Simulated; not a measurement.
## YbH4N2: field gradients at two levels of theory

Cell: a Materials Project structure (computed, not necessarily an observed phase), taken as it stands.

```
Yb H N
1.0
    -2.55651    2.55651    5.06827
     2.55651   -2.55651    5.06827
     2.55651    2.55651   -5.06827
Yb H N
2 8 4
Direct
  0.75000 0.25000 0.50000
  0.00000 0.00000 0.00000
  0.89615 0.55342 0.34273
  0.21070 0.55342 0.65727
  0.53930 0.69658 0.84273
  0.85385 0.69658 0.15727
  0.44658 0.10385 0.65727
  0.44658 0.78930 0.34273
  0.30342 0.46070 0.15727
  0.30342 0.14615 0.84273
  0.99042 0.49042 0.50000
  0.75958 0.75958 0.00000
  0.50958 0.00958 0.50000
  0.24042 0.24042 0.00000
```

Atom numbers follow the list; atoms alike are taken as one site, whose name carries the number of the first.

First run. Level of theory: DFT, PBE, plane waves and PAW, scalar-relativistic, 420 eV cutoff, Γ-centred 9×9×9 k-points, Fermi–Dirac smearing 0.05 eV.

| site | atom | V_zz (10²¹ V/m²) | η |
| --- | --- | --- | --- |
| Yb | 1 | -11.42 | 0.00 |
| H | 3 | 3.68 | 0.08 |
| N | 11 | -6.60 | 0.87 |

Second run. The same atoms and settings, except that the functional is r2SCAN and the cutoff is 500 eV.

**Question.** What does the second run give?

**Answer.** 

| site | atom | V_zz | η | change of V_zz |
| --- | --- | --- | --- | --- |
| Yb | 1 | -11.19 | 0.00 | +0.23 |
| H | 3 | 3.66 | 0.09 | -0.02 |
| N | 11 | -7.04 | 0.85 | -0.44 |

The largest change of V_zz is on N, from -6.60 to -7.04. In per cent, |V_zz| changes by -2 on Yb, -1 on H, +7 on N (all sites that start above 2).

The run finds no gap above 0.1 eV (a metal, or nearly one), so the gradients can move by 10 % or more with the k-mesh. Without spin–orbit coupling the gradients at and beside Yb can be off by some per cent, at some sites by more. Semilocal functionals can leave a metal where correlation in the d or f shell opens a gap in the real compound, and that would change the values at and beside Yb.
For the first run: The largest force is 0.3 eV/Å, so the atoms aren't at the calculated equilibrium and relaxing them would move these values.

Cost: of two timed runs behind this (inputs of 14 atoms), the shorter took 26 s of wall time and the longer 45 s, on one thread of Intel Xeon 6975P-C (Granite Rapids). Launch command: `dft run input.yaml --threads 1 --pin off --max-ram 2560MiB --backend cpu --events-out ev --progress --plain --runs-dir out`. The hosts were shared, and the program was a development build.
